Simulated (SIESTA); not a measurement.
## GeSe under changes of volume

One of the cells (22.567 Å³/atom); the others are scaled copies at fixed shape and fractional positions:

```
Se Ge
1.0
    10.79000    0.00000    0.00000
     0.00000    3.82000    0.00000
     0.00000    0.00000    4.38000
Se Ge
4 4
Direct
  0.14800 0.25000 0.50300
  0.64800 0.25000 0.99700
  0.35200 0.75000 0.00300
  0.85200 0.75000 0.49700
  0.87900 0.25000 0.10600
  0.37900 0.25000 0.39400
  0.62100 0.75000 0.60600
  0.12100 0.75000 0.89400
```

```yaml
Program: SIESTA 5.4.2
Functional: LDA
Potentials_or_basis: PseudoDojo 0.4 standard (LDA files)
Basis: DZP (energy shift 0.003 Ry; two zetas on semicore shells)
Grid_cutoff: 800 Ry
Energy_shift: 0.003 Ry
k_mesh: 2 × 5 × 4
Occupations: fermi-dirac, width 0.05 eV
Spin: no spin polarisation
```

```tsv
volume (Å³/atom)	energy over the lowest point (meV/atom)	pressure (GPa)	gap on the mesh (eV)	largest force (eV/Å)
21.213	22.50	5.0	0.58	0.961
21.664	?	?	?	?
22.115	3.36	1.9	0.66	0.641
22.567	0.00	0.5	0.70	0.496
23.018	0.23	-0.7	0.73	0.361
23.469	3.76	-1.8	0.77	0.238
23.921	10.25	-2.8	0.80	0.136
```

Problem. What does the run at 21.664 Å³/atom give?

Solution. Energy over the lowest point 10.72 meV/atom; pressure 3.4 GPa; gap on the mesh 0.63 eV; largest force 0.796 eV/Å.

Worked out: A Birch-Murnaghan fit of order 3 (a polynomial in V^(-2/3)) to the other rows has its minimum at 22.76 Å³/atom with B0 = V·E''(V) = 62 GPa and B' = 4.0 at fixed shape and positions, which overstates the stiffness. It gives 10.73 meV/atom at 21.664 Å³/atom, against the run's 10.72, and -dE/dV = 3.4 GPa, against 3.4. 

Energies are extrapolated to zero smearing.

Caveats: an odd mesh through Γ misses points on the zone boundary, where band edges often lie; the basis of atomic orbitals isn't converged, which shifts pressures, moduli and gaps. Spin-orbit coupling on Ge, Se is left out.

Cost: 7 timed runs behind this (LDA single point; inputs of 8 atoms) took 3 to 3.3 min of wall time each (median 3.1 min), on one thread of Arm Neoverse V1. Launch command of the longest: `siesta GeSe.fdf > GeSe.out 2>&1`. The hosts were shared with other jobs.
